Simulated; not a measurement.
A 7-atom cell of Ca3AsBr3 (Pm-3m) from a materials database, relaxed with r2SCAN: the symmetry is Pm-3m (No. 221, cubic); conventional cell a = 5.922 Å, 29.66 Å³ an atom. Ca is surrounded by 2 As at 2.96 Å and 4 Br at 2.96 Å; As is surrounded by 6 Ca at 2.96 Å; Br is surrounded by 4 Ca at 2.96 Å. The primitive cell holds 7 atoms in 207.64 Å³. Calculated for a static, non-magnetic cell.

Computed values: Without spin-orbit coupling PBE's valence top is a threefold level at Γ and the gap is 1.636 eV; with it the level splits into four states above two, Δ₀ = 0.229 eV apart. HSE06 (4×4×4) gives a least gap of 2.53 eV, direct. r2SCAN's ε∞ is 4.53.

**Question.** What is the density?

**Answer.** The cell holds 3 Ca, 1 As, 3 Br: M = 3×40.078 + 1×74.922 + 3×79.904 = 434.87 u in V = 207.64 Å³. ρ = 1.66054 × M/V = 1.66054 × 434.87/207.64 = 3.478 g/cm³, for the static r2SCAN lattice.

**Question.** If the centre of gravity stays and the conduction band doesn't move, what gap follows with spin-orbit coupling?

**Answer.** The fourfold level rises by Δ₀/3 = 0.076 eV and the twofold one falls by 2Δ₀/3, so E_g ≈ 1.636 − 0.076 = 1.560 eV. The PBE+SOC run gives 1.560 eV, 0.000 eV from the estimate.

**Question.** At what wavelength does absorption set in by HSE06, excitons left aside?

**Answer.** λ = 1239.84 eV nm/E: 490 nm for the least gap. The direct edge lies in the visible range.

**Question.** What refractive index and reflectivity at normal incidence follow, below the gap and above the phonons?

**Answer.** n = √4.53 = 2.128; R = ((n − 1)/(n + 1))² = (1.128/3.128)² = 13.0 % a face.

Only the levels marked +SOC include spin-orbit coupling.

The meshes of the hybrids are coarse, so their gaps aren't converged to the digits shown.

Cost: 6 timed runs behind this (inputs of 7 atoms) took 2.5 to 53 s of wall time each (median 7.9 s), on 4 threads of Intel Xeon 6975P-C (Granite Rapids). For example: PBE band structure, 2.5 s; PBE relaxation, 4.6 s; r2SCAN relaxation, 7.6 s; HSE06 single point, 53 s. Launch command: `dft run input.yaml --threads 4 --pin off --max-ram 5529MiB --backend cpu --events-out ev --progress --plain --runs-dir out`. The times give a sense of scale, and aren't a controlled comparison. The hosts were shared with other jobs. The program was a development build.
